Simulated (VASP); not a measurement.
Crystal: SiO2 (Cristobalite).

```
Si O
1.0
     4.98200    0.00000    0.00000
     0.00000    4.98200    0.00000
     0.00000    0.00000    6.96300
Si O
4 8
Direct
  0.79897 0.20103 0.75000
  0.70103 0.70103 0.50000
  0.20103 0.79897 0.25000
  0.29897 0.29897 0.00000
  0.10347 0.23989 0.82187
  0.26011 0.60347 0.07187
  0.89653 0.76011 0.32187
  0.73989 0.39653 0.57187
  0.60347 0.26011 0.92813
  0.76011 0.89653 0.67813
  0.39653 0.73989 0.42813
  0.23989 0.10347 0.17813
```

* Program: VASP 6.6.1
* Task: relaxation of cell and atoms
* Functional: PBE
* Dispersion: D3(BJ)
* Potentials or basis: VASP PAW PBE potentials, release 64 (Si, O)
* Cutoff: 600 eV
* k mesh: 6 × 6 × 4
* Occupations: gaussian, width 0.02 eV
* Spin: no spin polarisation

At the start: pressure 4.7 GPa; volume 14.40 Å³/atom.

Problem. How do energy, volume and symmetry change on relaxing?

Solution. Over 38 steps the energy falls by 10.2 meV/atom and the volume is 13.73 Å³/atom (-4.6 %); space group P4_12_12 (No. 92, to 0.05 Å).

The path:
```csv
step,energy change (eV),largest force (eV/Å),pressure (GPa),volume (Å³)
1,0.0000,0.4074,4.68,172.82
2,0.0893,0.6056,-6.06,183.56
3,-0.0730,0.1535,0.03,177.00
4,-0.0730,0.1512,0.11,176.92
5,-0.0658,0.3838,-0.58,177.45
6,-0.0751,0.0604,-0.11,177.09
7,-0.0766,0.0521,-0.18,176.95
8,-0.0805,0.0343,-0.35,176.54
9,-0.0855,0.0601,-0.72,175.72
10,-0.0846,0.1668,-1.50,174.07
11,-0.0871,0.1001,-1.02,175.03
12,-0.0876,0.0966,-0.99,174.90
13,-0.0893,0.0856,-0.85,174.53
14,-0.0918,0.0680,-0.58,173.79
15,-0.0944,0.1291,-0.05,172.32
16,-0.0944,0.1500,0.15,171.83
17,-0.0957,0.1032,0.21,171.51
18,-0.0975,0.1521,0.35,170.69
19,-0.0997,0.1290,0.25,170.47
20,-0.1050,0.0623,-0.10,169.80
21,-0.1088,0.1063,-0.81,168.48
22,-0.1102,0.0815,-0.79,168.08
23,-0.1130,0.0548,-0.72,166.87
24,-0.1126,0.1418,-0.58,164.48
25,-0.1138,0.0754,-0.63,165.72
26,-0.1154,0.0597,-0.34,165.40
27,-0.1167,0.0562,0.30,164.74
28,-0.1177,0.0488,0.30,164.70
29,-0.1197,0.0796,0.29,164.57
30,-0.1178,0.2056,0.25,164.31
31,-0.1199,0.1098,0.27,164.51
32,-0.1208,0.0677,0.17,164.56
33,-0.1212,0.0480,0.04,164.62
34,-0.1213,0.0429,0.02,164.65
35,-0.1217,0.0279,-0.03,164.72
36,-0.1220,0.0238,-0.14,164.86
37,-0.1220,0.0244,-0.17,164.90
38,-0.1221,0.0091,-0.04,164.80
```

Final structure:
```xyz
12
Lattice="4.9307 0.0000 0.0000 0.0000 4.9307 0.0000 0.0000 0.0000 6.7785" Properties=species:S:1:pos:R:3 pbc="T T T"
Si    4.0020    0.9287    5.0839
Si    3.3941    3.3941    3.3893
Si    0.9287    4.0020    1.6946
Si    1.5367    1.5367    6.7785
O     0.6307    1.1534    5.4828
O     1.3120    3.0961    0.3989
O     4.3000    3.7774    2.0935
O     3.6188    1.8347    3.7881
O     3.0961    1.3120    6.3796
O     3.7774    4.3000    4.6850
O     1.8347    3.6188    2.9904
O     1.1534    0.6307    1.2958
```

Cost: the PBE+D3(BJ) cell relaxation behind this (12 atoms in its input) needed 22 min (wall time) on 4 MPI ranks of Intel Xeon Platinum 8488C (Sapphire Rapids). Command: `mpirun -np 4 vasp_std > vasp.out`. The host was shared with other jobs.
